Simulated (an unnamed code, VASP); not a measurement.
# Two plane-wave programs on HgS

```
CELL_PARAMETERS angstrom
0.00000 2.77203 2.77203
2.77203 0.00000 2.77203
2.77203 2.77203 0.00000
ATOMIC_POSITIONS crystal
Hg 0.00000 0.00000 0.00000
S 0.50000 0.50000 0.50000
```

Change from the starting cell: volume scaled by 0.98.

Alike in both runs: task single point; functional PBE; k mesh 8 × 8 × 8; occupations fermi-dirac, width 0.05 eV; no spin polarisation.

```csv
,VASP,unnamed code
version,VASP 6.6.1,unnamed code
potentials or method,"VASP PAW PBE potentials, release 64 (Hg, S)",unnamed-code PAW
plane-wave cutoff (eV),520,420
valence electrons in the cell,18,26
```

|  | VASP | unnamed code | unnamed code less VASP |
| --- | --- | --- | --- |
| gap on the k mesh at the Fermi level (eV) | none | none | - |
| pressure (GPa) | 1.1 | 0.7 | -0.35 |

A gap of «none» marks a metal or a gap that the smearing closes. The two sets of potentials don't hold the same shells in valence.

Spin-orbit coupling is left out, which matters for the levels of Hg.

How long it took:

- unnamed code: 1.7 s of wall time on 1 thread of an Intel Xeon at 2.3 GHz, started by `dft run input.yaml --threads 1 --pin off --max-ram 3584MiB --backend cpu --events-out ev --progress --plain --runs-dir out`.

Each run was timed once on a shared host, so it is rough. A time includes anything else that the run computed. The unnamed code was a development build.
